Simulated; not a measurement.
The system is H.

```xyz
2
Lattice="-1.6915 1.6915 2.0585 1.6915 -1.6915 2.0585 1.6915 1.6915 -2.0585" Properties=species:S:1:pos:R:3 pbc="T T T"
H     0.0000    0.0000    0.3711
H     0.0000    0.0000    3.7459
```

| Item | Value |
| --- | --- |
| Program | unnamed code |
| Task | relaxation of cell and atoms |
| Functional | BLYP |
| Potentials or basis | built-in PAW |
| Cutoff | 420 eV (not typed: the program's choice for these potentials) |
| k mesh | 11 × 11 × 11 |
| Occupations | fermi-dirac, width 0.05 eV |
| Spin | no spin polarisation |

At the start: volume 11.78 Å³/atom.

Where does the relaxation end?

It ends after 24 steps and the volume is 32.81 Å³/atom (+178.5 %); space group I4/mmm (No. 139, to 0.05 Å).

Step by step:
```tsv
step	energy change (eV)	largest force (eV/Å)	volume (Å³)
1	0.0000	0.0372	23.56
2	-0.0022	0.0127	24.46
3	-0.0050	0.0844	27.87
4	-0.0039	0.1025	29.45
5	-0.0037	0.0056	29.72
6	-0.0180	0.0057	29.72
7	-0.0182	0.0626	33.48
8	-0.0135	0.0788	37.90
9	-0.0133	0.0000	38.05
10	-0.0128	0.0003	38.34
11	-0.0295	0.0008	38.34
12	-0.0276	0.0438	43.15
13	-0.0220	0.0729	48.39
14	-0.0194	0.0529	50.14
15	-0.0184	0.0106	50.78
16	-0.0186	0.0000	50.67
17	-0.0381	0.0016	50.67
18	-0.0371	0.0070	53.54
19	-0.0332	0.0411	59.48
20	-0.0260	0.0513	65.98
21	-0.0271	0.0049	65.15
22	-0.0265	0.0052	65.60
23	-0.0265	0.0004	65.62
24	-0.0436	0.0057	65.62
```

Final structure:
```
H
1.0
    -2.37510    2.37510    2.90810
     2.37510   -2.37510    2.90810
     2.37510    2.37510   -2.90810
H
2
Direct
  0.06406 0.06406 0.00000
  0.93594 0.93594 0.00000
```

Caveat: the potentials were made for another functional, which shifts forces and pressure; the volume moved by over 15 %; the plane-wave basis is chosen anew once the cell has moved, so the energies of steps on either side of that aren't comparable.

Time and hardware: the BLYP cell relaxation behind this (2 atoms in its input) took 20 s (wall time) on 2 threads of Arm Neoverse V2, with a peak memory of 0.32 GiB. The command was `dft run input.yaml --threads 2 --pin off --max-ram 5632MiB --backend cpu --events-out ev --progress --plain --runs-dir out`. The host was shared, and the program was a development build.
